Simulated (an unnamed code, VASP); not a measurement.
# Cross-check of CdTe between VASP and the unnamed code, part 2 of 2

One calculation is typed for both programs; each brings its own data sets. How far apart do they land? The cell is taken from a series of runs on this material, whose earlier steps may have relaxed, scaled, displaced or heated it; both programs get it as it stands.

VASP 6.6.1 and the unnamed code.

So far. Step 2 (VASP: single point, BLYP): The run ends at a pressure of 7.25 GPa.

## Step 3: unnamed code: single point, BLYP

Level of this step: the unnamed code beside VASP: Kohn-Sham DFT, plane waves, BLYP (unnamed code).

The unnamed code runs on its default PAW (the set named soft_2) files.

The same cell, functional (in two slightly different forms), mesh and smearing now go to the unnamed code, which takes its cutoff from its data sets.

File input.yaml:

```yaml
crystal:
  lattice:
    - [0.0, 3.205, 3.205]
    - [3.205, 0.0, 3.205]
    - [3.205, 3.205, 0.0]
  atoms:
    - { symbol: Cd, position: [0.0, 0.0, 0.0] }
    - { symbol: Te, position: [0.75, 0.75, 0.75] }
kpoints:
  mp_grid: { grid: [8, 8, 8] }
hamiltonian:
  xc: blyp
scf:
  occupations: { method: gaussian, width: 0.01 }
  n_extra_bands: 8
output:
  eigenvalues: true
  eigenstates:
    kpoints:
      - [0.0, 0.0, 0.0]
      - [0.0, 0.004080733, 0.004080733]
      - [0.004080733, 0.0, 0.004080733]
      - [0.004080733, 0.004080733, 0.0]
      - [0.002885514, 0.002885514, 0.005771028]
      - [-0.002885514, 0.002885514, 0.0]
      - [0.002885514, 0.005771028, 0.002885514]
      - [-0.002885514, 0.0, 0.002885514]
      - [0.005771028, 0.002885514, 0.002885514]
      - [0.0, -0.002885514, 0.002885514]
      - [0.004712024, 0.004712024, 0.004712024]
      - [0.0, 0.0, 0.004712024]
      - [0.0, 0.004712024, 0.0]
      - [0.004712024, 0.0, 0.0]
      - [0.0, -0.004080733, -0.004080733]
      - [-0.004080733, 0.0, -0.004080733]
      - [-0.004080733, -0.004080733, 0.0]
      - [-0.002885514, -0.002885514, -0.005771028]
      - [0.002885514, -0.002885514, 0.0]
      - [-0.002885514, -0.005771028, -0.002885514]
      - [0.002885514, 0.0, -0.002885514]
      - [-0.005771028, -0.002885514, -0.002885514]
      - [0.0, 0.002885514, -0.002885514]
      - [-0.004712024, -0.004712024, -0.004712024]
      - [0.0, 0.0, -0.004712024]
      - [0.0, -0.004712024, 0.0]
      - [-0.004712024, 0.0, 0.0]
      - [0.0, 0.015302748, 0.015302748]
      - [0.015302748, 0.0, 0.015302748]
      - [0.015302748, 0.015302748, 0.0]
      - [0.010820677, 0.010820677, 0.021641353]
      - [-0.010820677, 0.010820677, 0.0]
      - [0.010820677, 0.021641353, 0.010820677]
      - [-0.010820677, 0.0, 0.010820677]
      - [0.021641353, 0.010820677, 0.010820677]
      - [0.0, -0.010820677, 0.010820677]
      - [0.017670091, 0.017670091, 0.017670091]
      - [0.0, 0.0, 0.017670091]
      - [0.0, 0.017670091, 0.0]
      - [0.017670091, 0.0, 0.0]
      - [0.0, -0.015302748, -0.015302748]
      - [-0.015302748, 0.0, -0.015302748]
      - [-0.015302748, -0.015302748, 0.0]
      - [-0.010820677, -0.010820677, -0.021641353]
      - [0.010820677, -0.010820677, 0.0]
      - [-0.010820677, -0.021641353, -0.010820677]
      - [0.010820677, 0.0, -0.010820677]
      - [-0.021641353, -0.010820677, -0.010820677]
      - [0.0, 0.010820677, -0.010820677]
      - [-0.017670091, -0.017670091, -0.017670091]
      - [0.0, 0.0, -0.017670091]
      - [0.0, -0.017670091, 0.0]
      - [-0.017670091, 0.0, 0.0]
      - [0.0, 0.0, 0.0]
      - [0.0, 0.004080733, 0.004080733]
      - [0.004080733, 0.0, 0.004080733]
      - [0.004080733, 0.004080733, 0.0]
      - [0.002885514, 0.002885514, 0.005771028]
      - [-0.002885514, 0.002885514, 0.0]
      - [0.002885514, 0.005771028, 0.002885514]
      - [-0.002885514, 0.0, 0.002885514]
      - [0.005771028, 0.002885514, 0.002885514]
      - [0.0, -0.002885514, 0.002885514]
      - [0.004712024, 0.004712024, 0.004712024]
      - [0.0, 0.0, 0.004712024]
      - [0.0, 0.004712024, 0.0]
      - [0.004712024, 0.0, 0.0]
      - [0.0, -0.004080733, -0.004080733]
      - [-0.004080733, 0.0, -0.004080733]
      - [-0.004080733, -0.004080733, 0.0]
      - [-0.002885514, -0.002885514, -0.005771028]
      - [0.002885514, -0.002885514, 0.0]
      - [-0.002885514, -0.005771028, -0.002885514]
      - [0.002885514, 0.0, -0.002885514]
      - [-0.005771028, -0.002885514, -0.002885514]
      - [0.0, 0.002885514, -0.002885514]
      - [-0.004712024, -0.004712024, -0.004712024]
      - [0.0, 0.0, -0.004712024]
      - [0.0, -0.004712024, 0.0]
      - [-0.004712024, 0.0, 0.0]
      - [0.0, 0.015302748, 0.015302748]
      - [0.015302748, 0.0, 0.015302748]
      - [0.015302748, 0.015302748, 0.0]
      - [0.010820677, 0.010820677, 0.021641353]
      - [-0.010820677, 0.010820677, 0.0]
      - [0.010820677, 0.021641353, 0.010820677]
      - [-0.010820677, 0.0, 0.010820677]
      - [0.021641353, 0.010820677, 0.010820677]
      - [0.0, -0.010820677, 0.010820677]
      - [0.017670091, 0.017670091, 0.017670091]
      - [0.0, 0.0, 0.017670091]
      - [0.0, 0.017670091, 0.0]
      - [0.017670091, 0.0, 0.0]
      - [0.0, -0.015302748, -0.015302748]
      - [-0.015302748, 0.0, -0.015302748]
      - [-0.015302748, -0.015302748, 0.0]
      - [-0.010820677, -0.010820677, -0.021641353]
      - [0.010820677, -0.010820677, 0.0]
      - [-0.010820677, -0.021641353, -0.010820677]
      - [0.010820677, 0.0, -0.010820677]
      - [-0.021641353, -0.010820677, -0.010820677]
      - [0.0, 0.010820677, -0.010820677]
      - [-0.017670091, -0.017670091, -0.017670091]
      - [0.0, 0.0, -0.017670091]
      - [0.0, -0.017670091, 0.0]
      - [-0.017670091, 0.0, 0.0]
checkpoint:
  read: start.run
  write: ck
  compress: false
  write_wavefunctions: false
  write_every: 100000
```

Started as:

```
dft run input.yaml --threads 4 --pin off --max-ram 9216MiB --backend cpu --events-out ev --progress --plain --runs-dir out
```

Numbers of over 12 decimals in the logs are rounded to 6 here.

The program printed:

```text
scf.n_extra_bands = 8 over 18 filled bands (N_el = 36.0): the run solves 26 bands
Engine: dft, x86_64-unknown-linux-gnu
Pseudopotentials: kind: paw
Pseudopotential: Cd, paw, valence charge 20, recommended cutoff 420 eV (normal), Cd.paw
Pseudopotential: Te, paw, valence charge 16, recommended cutoff 420 eV (normal), Te.paw
Functional definition: BLYP
  parameter beta = 0.0042
  parameter a = 0.04918
  parameter b = 0.132
  parameter c = 0.2533
  parameter d = 0.349
  exchange = b88_x(beta = beta)
  correlation = lyp_c(a = a, b = b, c = c, d = d)
Crystal: 2 atoms, lattice volume = 65.844 Å³
Basis set: ecut = 420 eV, 1243 PW (Γ), exchange–correlation on 64×64×64 points (8 copies of the dense FFT grid, shifted against one another)
Bands: 26, of which v1, the nominal top of the filled ones, is band 18 counted from 1 (17 counted from 0)
Symmetry: 24 space group operations
Space group: F-43m (ITA 216), of the structure as read, at distance tolerance 4.0e-5 Å
k-points: 29 of 512 (time reversal used)
Non-local potential: Cd, projectors of the file, l = 0: 3, l = 1: 2, l = 2: 2, l = 3: 1
Non-local potential: Te, projectors of the file, l = 0: 2, l = 1: 2, l = 2: 2, l = 3: 2
PAW form: soft (Blöchl's): semilocal exchange-correlation on the pseudo side does not see the compensation charge
PAW frozen core: Cd, regenerated for the run's functional, and the local potential with it (the file was generated under x = pbe(κ = 0.804, μ = 0.219515), c = pbe(β = 0.066725))
PAW frozen core: Te, regenerated for the run's functional, and the local potential with it (the file was generated under x = pbe(κ = 0.804, μ = 0.219515), c = pbe(β = 0.066725))
PAW one-centre angular grid: Cd, 590 points (default); XC on 64 Gauss nodes
PAW one-centre angular grid: Te, 590 points (default); XC on 64 Gauss nodes
Initial density: read from a saved state, or passed on in memory by an earlier SCF of this step, an earlier step, the calling program or the single point that the run made first
Stability of the state it starts from, as read at its close in the unpolarized treatment: not read negative (Ritz values of 1 − χ₀K, real part plus size of imaginary part, from 0.92 to 1.2, by its mixing steps under the symmetry group of the SCF that read it)
Initial wavefunctions: pseudopotential atomic-orbital guess
Functional: x = b88, c = lyp
iter 1 solved again at ethr=8.72e-8 eV; its pass at ethr=3.10e-3 eV (dr2=3.14e-5 eV) is discarded
SCF iter   1: F=—  HF=-15268.159966 eV  |F-HF|=—  |Δ(HF+E_count)|=         —  Δρ=1.12e-5  dr2=5.00e-8  ethr=8.72e-8  ⟨swp⟩=3.9  Hψ=5850  notcnv=0
preconditioner: auto → none  [insulator: Δε(μ)=0.782 eV  Ē_g=14.251 eV  σ=0.010 eV  W_gap=1.00  n_scr=14 (ndim 8)  ℏωp=19.4 eV  f_vac=0.180  D(μ)=0.00/eV (n_scr^D=0)  ε∞_Penn≈2.9]
SCF iter   2: F=-15268.159965 eV  HF=-15268.159965 eV  |F-HF|=2.22e-9  |Δ(HF+E_count)|=   1.56e-7  Δρ=3.29e-6  dr2=5.43e-9  ethr=1.39e-10  ⟨swp⟩=5.7  Hψ=2635  notcnv=0
SCF 1 converged in 2 iterations: F = -15268.159965 eV  dr2 = 5.43e-9
  greatest PAW one-centre occupation: 1.000 electrons in one spin orbital (limit 2), on the Cd atom at site 0 (counted from 0), in its partial waves of l = 0
NSCF: frozen V_eff on 106 k-points
SCF converged after 2 iterations
Free energy (F): -15268.159965 eV
Harris-Foulkes:  -15268.159965 eV  (|F-HF|=2.22e-9)
Internal energy: -15268.159965 eV  (E = F + TS)
E sigma→0 (E₀):  -15268.159965 eV
Fermi energy:    8.717125 eV
--- Per-component energies (eV) ---
  E_band       = -762.286136
  E_kinetic    = 688.444080
  E_local      = -5345.740554  (includes V_loc(G=0)·N_el)
  E_nonlocal   = -281.730484
  E_hartree    = 2706.023736
  E_xc         = -298.331032
  E_vxc        = -321.363930  (∫ρ·V_xc dr)
  E_paw        = -8782.133085  (= ΣΔE_a)
  E_vpaw       = -913.939502  (= ΣTr[D̂ρ^β])
  E_aug_tail   = -0.000228  (compensation charges beyond the density's cutoff)
  E_ewald      = -3954.745301
  E_core_change = 0.052902  (= ΣΔE_core)
  E_smearing   = -0.000000  (= −TS)
  E_closure    = 0.000000  (closes the sum)
  Σ components = -15268.159965   (vs F -15268.159965, Δ=0.00e0)
--- Band table (eV; the first three rows and the last of 29) ---
  k-point 0: bands = [... 14 lower, 0.1571, 8.3261, 8.3261, 8.3261, 9.1080, 12.9595, 12.9595, 12.9595, ... 4 higher]
  k-point 1: bands = [... 14 lower, 0.1561, 7.0680, 8.1814, 8.1814, 9.9935, 12.9762, 13.1769, 13.1769, ... 4 higher]
  k-point 2: bands = [... 14 lower, 0.1565, 5.5152, 7.8755, 7.8755, 10.3252, 13.5267, 13.5267, 13.8068, ... 4 higher]
  k-point 28: bands = [... 14 lower, 0.7662, 3.9808, 5.9186, 6.0354, 12.6177, 13.1157, 13.9659, 14.7753, ... 4 higher]
```

Wall time 2.5 s (4 threads of Intel Xeon Platinum 8488C (Sapphire Rapids), shared host); peak memory 0.45 GiB.

## Step 4: Comparison

Known differences besides the potentials themselves: the data sets hold 36 valence electrons in the unnamed code (on its default PAW (the set named soft_2) files) and 18 in VASP; the cutoff is 420 eV in the unnamed code and 520 eV in VASP; the unnamed code makes its cores anew for this functional, VASP keeps those of its PBE data sets; VASP's log shows a relativistic correction to its local exchange, the unnamed code's none. Total energies have different zeros and are not compared.

Compared:

| quantity | unnamed code | VASP | difference |
| --- | --- | --- | --- |
| gap on the k mesh (eV) | 0.782 | 0.822 | -0.040 |

A gap on the mesh is an upper bound, since the band edges may lie between its points.

## Step 5: What came out

| Item | Value |
| --- | --- |
| difference in gap on the k mesh (single point, BLYP) | -0.040 eV |

In words: The difference in gap on the k mesh is -0.040 eV (single point, BLYP), within the 0.08 eV picked in this series as the mark of a large difference. The data sets hold unlike numbers of valence electrons (36 in the unnamed code and 18 in VASP), so part of the differences may come from the potentials. Such differences can come from data sets, numerical settings and the points named under the comparisons, not from the functional's error against experiment.

[Lines on the potential files, build, host, timing and source positions are cut from VASP's logs without a mark.]

[Logs are printed without paths, hosts, clocks, repeated set-up lines and the standing remarks that a program may print on its own settings, such as how far it seeks lower states.]

[Hosts, paths, dates, database ids (printed as entryN), source tags and the programs' standing remarks are cut or masked in the printed files.]

[VASP runs that did not converge can be left out without a line of their own.]
